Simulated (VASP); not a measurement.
The system is YAl2.

```xyz
6
Lattice="0.0000 3.9244 3.9244 3.9244 0.0000 3.9244 3.9244 3.9244 0.0000" Properties=species:S:1:pos:R:3 pbc="T T T"
Y     5.8867    5.8867    5.8867
Y     3.9244    3.9244    3.9244
Al    2.9433    0.9811    2.9433
Al    2.9433    2.9433    0.9811
Al    0.9811    2.9433    2.9433
Al    0.9811    0.9811    0.9811
```

The cell comes from a database or a generator and needn't be the stable form of this composition.

| Item | Value |
| --- | --- |
| Program | VASP 6.6.1 |
| Task | relaxation of cell and atoms |
| Functional | PBE |
| Dispersion | D3(BJ) |
| Potentials or basis | VASP PAW PBE potentials, release 64 (Y_sv, Al) |
| Cutoff | 600 eV |
| k mesh | 8 × 8 × 8 |
| Occupations | gaussian, width 0.1 eV |
| Spin | no spin polarisation |

At the start: pressure -2.2 GPa; volume 20.15 Å³/atom.

How do energy, volume and symmetry change on relaxing?

Over 3 steps the energy falls by 3.7 meV/atom and the volume is 19.61 Å³/atom (-2.6 %); space group Fd-3m (No. 227, to 0.05 Å).

The path:
| step | energy change (eV) | largest force (eV/Å) | pressure (GPa) | volume (Å³) |
| --- | --- | --- | --- | --- |
| 1 | 0.0000 | 0.0000 | -2.17 | 120.88 |
| 2 | -0.0169 | 0.0000 | 1.14 | 116.16 |
| 3 | -0.0222 | 0.0000 | 0.02 | 117.68 |

Final structure:
```yaml
crystal:
  lattice:
    - [0.00000, 3.88949, 3.88949]
    - [3.88949, 0.00000, 3.88949]
    - [3.88949, 3.88949, 0.00000]
  atoms:
    - { symbol: Y, position: [0.75000, 0.75000, 0.75000] }
    - { symbol: Y, position: [0.50000, 0.50000, 0.50000] }
    - { symbol: Al, position: [0.12500, 0.62500, 0.12500] }
    - { symbol: Al, position: [0.12500, 0.12500, 0.62500] }
    - { symbol: Al, position: [0.62500, 0.12500, 0.12500] }
    - { symbol: Al, position: [0.12500, 0.12500, 0.12500] }
```

Caveat: pairwise dispersion overbinds metals, which lowers pressure and volume.

Cost: the PBE+D3(BJ) cell relaxation behind this (6 atoms in its input) took 6.5 min of wall time on one MPI rank of AMD EPYC 7R43 (Zen 3). Command: `mpirun -np 1 vasp_std > vasp.out`. The host was shared with other jobs, which can slow a run.
